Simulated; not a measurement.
The system is NbAs2.

```
Nb As
1.0
     4.68400   -1.69800    0.00000
     4.68400    1.69800    0.00000
    -3.83093    0.00000    6.79326
Nb As
2 4
Direct
  0.84260 0.84260 0.80350
  0.15740 0.15740 0.19650
  0.14000 0.14000 0.52800
  0.86000 0.86000 0.47200
  0.59410 0.59410 0.89160
  0.40590 0.40590 0.10840
```

Program: an electronic-structure code. Alike in all runs: task projected density of states; potentials or basis built-in PAW; no spin polarisation; cell as given; k mesh 9 × 9 × 4; smearing fermi-dirac 0.05 eV.

**Question.** Order these runs on this cell by their pressure, lowest first.
A. level PBEsol; cutoff (eV) 420
B. level r2SCAN; cutoff (eV) 500
C. level LDA; cutoff (eV) 420

**Answer.** C (-5.0 GPa), A (-2.4 GPa), B (1.3 GPa).

Caveats: the PAW data sets come from PBE, with cores solved anew for the run's functional, which leaves a small shift of forces and pressure; the density of states is complete only up to the lowest level of the last band computed.

Run times: 3 timed runs behind this (inputs of 6 atoms) took 49 to 91 s of wall time each, on 2 threads of Arm Neoverse V2. The hosts were shared, and the program was a development build.
